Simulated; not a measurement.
**In2Si2O7 — In-113 nuclear quadrupole resonance**

Cell: an entry of the Crystallography Open Database (COD), its atoms then relaxed with PBE in this cell.

```cif
data_In2Si2O7
_symmetry_space_group_name_H-M 'Fd-3m:1'
_symmetry_Int_Tables_number 227
_cell_length_a 9.4130
_cell_length_b 9.4130
_cell_length_c 9.4130
_cell_angle_alpha 90.000
_cell_angle_beta 90.000
_cell_angle_gamma 90.000
loop_
_atom_site_label
_atom_site_type_symbol
_atom_site_symmetry_multiplicity
_atom_site_Wyckoff_symbol
_atom_site_fract_x
_atom_site_fract_y
_atom_site_fract_z
In In 16 c 0.6250 0.6250 0.1250
Si Si 16 d 0.1250 0.1250 0.6250
O9 O 8 a 0.7500 0.7500 0.2500
O11 O 48 f 0.0537 0.2500 0.7500
```

One atom of each set is listed; the run and its k-mesh use a cell of 22 atoms with edges of 6.66, 6.66, 6.66 Å.

Level of theory: DFT, PBE, plane waves and PAW, scalar-relativistic, 420 eV cutoff, Γ-centred 5×5×5 k-points, Fermi–Dirac smearing 0.02 eV.

In-113: I = 9/2, Q = 761.0 mb (year-2017 value). Static lattice, zero field.

Task: The simulated lines lie at 10.9, 21.9, 32.8, 43.7 MHz. What are |C_Q|, η and |V_zz| at In?

Result: For I = 9/2 and η = 0 the lines are |C_Q|/24 times 1, 2, 3 and 4; η shifts the lowest up most. Here |C_Q| = 262 MHz, η = 0.00 and |V_zz| = 14.26 × 10²¹ V/m². The calculation gives V_zz negative; the lines don't show the sign. The site has 8 O at 2.04–2.37 Å.

An axis of threefold or higher order runs through In, so V_zz lies along it and η is zero.

At this cell the PBE pressure is 10 GPa, so with PBE the cell would grow if it were relaxed. Without spin–orbit coupling (the program notes it for In) the gradients can shift by some per cent, and by up to a factor of two, as the program warns.

Cost: a run of the calculation behind this (22 atoms in its input) took 39 s (wall time) on one thread of Intel Xeon Platinum 8488C (Sapphire Rapids). Command: `dft run input.yaml --threads 1 --pin off --max-ram 2560MiB --backend cpu --events-out ev --progress --plain --runs-dir out`. The host was shared, so the time is rough. The program was a development build.
